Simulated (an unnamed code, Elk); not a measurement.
Files that Elk wrote for Cu, in atomic units. Method: DFT, PBE, all-electron APW+lo, Dirac cores, scalar-relativistic bands (Elk 11.2.3 with local patches).

```xyz
1
Lattice="0.0000 1.8075 1.8075 1.8075 0.0000 1.8075 1.8075 1.8075 0.0000" Properties=species:S:1:pos:R:3 pbc="T T T"
Cu    0.0000    0.0000    0.0000
```

The cell is COD entry 5000216, as deposited and not checked against the literature; nothing was relaxed.

The runs use a Γ-centred 16×16×16 k mesh, Fermi–Dirac smearing of 0.0544 eV, R·Kmax = 8 on the mean sphere radius, lmax = 10, no spin polarisation; the unnamed code's LAPW agrees with Elk's plain run of this crystal in finding no gap (where the two part, Elk's levels and gaps are left out).

EVALCORE.OUT

```
Species :    1 (Cu), atom :    1
 n =  1, l =  0, k =  1 :   -324.8480438    
 n =  2, l =  0, k =  1 :   -38.69736979    
 n =  2, l =  1, k =  1 :   -33.85586703    
 n =  2, l =  1, k =  2 :   -33.10273992    
 n =  3, l =  0, k =  1 :   -3.865511197
```

LINENGY.OUT

```
Species : 1 (Cu), atom : 1
 APW functions :
  l = 0, energy derivative = 0 :   0.1500000000    
  l = 1, energy derivative = 0 :   0.1500000000    
  l = 2, energy derivative = 0 :   0.1500000000    
  l = 3, energy derivative = 0 :   0.1500000000    
  l = 4, energy derivative = 0 :   0.1500000000    
  l = 5, energy derivative = 0 :   0.1500000000    
  l = 6, energy derivative = 0 :   0.1500000000    
  l = 7, energy derivative = 0 :   0.1500000000    
  l = 8, energy derivative = 0 :   0.1500000000    
  l = 9, energy derivative = 0 :   0.1500000000    
  l = 10, energy derivative = 0 :   0.1500000000    
 local-orbital functions :
  l.o. = 1, l = 0, energy derivative = 0 :   0.1500000000    
  l.o. = 1, l = 0, energy derivative = 1 :   0.1500000000    
  l.o. = 2, l = 1, energy derivative = 0 :   0.1500000000    
  l.o. = 2, l = 1, energy derivative = 1 :   0.1500000000    
  l.o. = 3, l = 2, energy derivative = 0 :   0.1500000000    
  l.o. = 3, l = 2, energy derivative = 1 :   0.1500000000    
  l.o. = 4, l = 1, energy derivative = 0 :   0.1500000000    
  l.o. = 4, l = 1, energy derivative = 0 :   -2.298944280    
  l.o. = 5, l = 2, energy derivative = 0 :   0.1500000000    
  l.o. = 5, l = 2, energy derivative = 0 :   0.1941687323    
  l.o. = 6, l = 2, energy derivative = 0 :   0.1500000000    
  l.o. = 6, l = 2, energy derivative = 1 :   0.1500000000    
  l.o. = 6, l = 2, energy derivative = 2 :   0.1500000000
```

Problem. The reference level, the Fermi level, lies at 0.26998 Ha. How far below it, in eV, is the 3s level of the first atom?

Solution. 112.53 eV.

Wall-clock times: unnamed code, 33 s on one thread of Intel Xeon Platinum 8259CL (Skylake/Cascade Lake). Time covers all that its run computed. The hosts were shared, and the unnamed code was a development build.
